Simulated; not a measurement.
# HfV2: constraining the magnetisation

System: HfV2, an experimental structure (space group Fd-3m); the cell holds 6 atoms. Source: COD entry 1522805; the sample's temperature and pressure aren't taken into account, and it need not be the stable phase.

```
Hf V
1.0
     0.00000    3.69900    3.69900
     3.69900    0.00000    3.69900
     3.69900    3.69900    0.00000
Hf V
2 4
Cartesian
  3.6990 3.6990 3.6990
  5.5485 5.5485 5.5485
  0.9247 0.9247 0.9247
  0.9247 2.7742 2.7742
  2.7742 2.7742 0.9247
  2.7742 0.9247 2.7742
```

Numbers behind element symbols give the atom's place in this list.

Theory: DFT, PBE, PAW, plane waves, scalar-relativistic.

```
Plane-wave cutoff : 420 eV
k-point mesh      : 6×6×6 (Γ-centred)
Occupations       : Gaussian smearing, 0.1 eV
Valence electrons : 104
```

Site moments are integrals over atomic spheres and don't add up to the total.

A small moment in a metal is sensitive to the mesh and the smearing.

The total moment of the cell is held fixed (separate Fermi levels for the two spins), shared at the start among the V atoms with one sign; no search for lower states follows. F is the free energy per cell, and F(lowest) that of the lowest run, the runs with a free moment included. A row is the solution that its start led to, not a proven minimum at that M. The run at M = 0 starts without moments and gives the spin-unpolarised solution; a state with cancelling moments wasn't tried, and may lie lower.

The run at M = 2.40 μB took 10 s on 2 threads of Arm Neoverse V2 (shared host), peak memory 0.49 GiB.

| fixed M (μB/cell) | F − F(lowest) (meV/cell) | moments of V3 V4 V5 V6 (μB) |
| --- | --- | --- |
| 0.00 | 4 | 0.00 0.00 0.00 0.00 |
| 0.60 | 3 | 0.09 0.09 0.09 0.09 |
| 1.20 | ? | ? |
| 1.80 | 0 | 0.26 0.26 0.26 0.26 |
| 2.40 | 2 | 0.34 0.34 0.34 0.34 |
| 3.00 | 11 | 0.42 0.42 0.42 0.42 |
| 3.60 | ? | ? |
| 4.20 | 185 | 0.63 0.63 0.63 0.63 |
| 4.80 | 332 | 0.76 0.76 0.76 0.76 |

Fill in the row for M = 1.20 μB.

1 meV; moments V3 0.18, V4 0.18, V5 0.18, V6 0.18 μB.

Fill in the row for M = 3.60 μB.

62 meV; moments V3 0.51, V4 0.51, V5 0.51, V6 0.51 μB.

With the constraint released: “parallel moments scaled by 0.1, free total moment [V3 0.20, V4 0.20, V5 0.20, V6 0.20 μB]” ends at 1.75 μB, 0 meV; “parallel moments, free total moment [V3 2.00, V4 2.00, V5 2.00, V6 2.00 μB]” ends at 1.75 μB, 0 meV. No free run was started from opposed moments.
